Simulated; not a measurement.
Runs of the program on TlBiSe2. It takes space group R-3m (No. 166, trigonal). The conventional cell has a = 4.282 Å, b = 4.282 Å, c = 22.755 Å, α = 90.00°, β = 90.00°, γ = 120.00°. Bi (site symmetry -3m) has 6 Se at 2.97 Å as nearest neighbours. Tl (site symmetry -3m) is surrounded by 6 Se at 3.28 Å. Se (site symmetry 3m) has 3 Bi at 2.97 Å and 3 Tl at 3.28 Å as nearest neighbours. The cell comes from a database or a generator and needn't be the stable form of this composition.

```csv
task,level,potentials or basis,cell,cutoff (eV),points for each segment of the path,gap on the mesh (eV),pressure (GPa),relaxed volume (Å³/atom),largest force (eV/Å)
relaxation of cell and atoms,RPBE,built-in PAW,relaxed,420,-,(a),0.0,32.36,-
relaxation of cell and atoms,BLYP+D3(BJ),built-in PAW,relaxed,420,-,-,0.0,29.71,0.01
band structure,exchange-only PBE,built-in PAW,as given,420,14,0.29,9.3,-,(b)
relaxation of cell and atoms,LDA,built-in PAW,relaxed,420,-,-,0.0,27.74,0.01
```

Alike in all rows: no spin polarisation; k mesh 7 × 7 × 7; smearing fermi-dirac 0.05 eV.

Task: Fill in the values left out.

Result: (a) 0.49; (b) 0.40.

Caveats: the PAW data sets come from PBE, with cores solved anew for the run's functional, which leaves a small shift of forces and pressure; the plane-wave basis is chosen anew once the cell has moved, so the energies of steps on either side of that aren't comparable (some runs); spin-orbit coupling is left out, which as a rule narrows the gap of such compounds by several tenths of an eV (some runs); spin-orbit coupling is left out, which moves the levels of the heavy elements (some runs); odd divisions of the mesh miss points on the zone boundary, where band edges often lie, so the gap on the mesh can be too wide (some runs).

A k mesh can miss the band edges, and the runs leave out spin-orbit coupling on Bi, Se, Tl.

Runs at the PBE level aren't shown here.

Timing: 4 timed runs behind this (inputs of 4 atoms) took 15 to 26 s of wall time each, on 2 threads of Arm Neoverse V2. Among them: LDA cell relaxation, 23 s; BLYP+D3(BJ) cell relaxation, 23 s; RPBE cell relaxation, 26 s. Launch command: `dft run input.yaml --threads 2 --pin off --max-ram 5120MiB --backend cpu --events-out ev --progress --plain --runs-dir out`. This isn't a like-for-like benchmark. The hosts were shared, so the times are rough. The program was a development build.
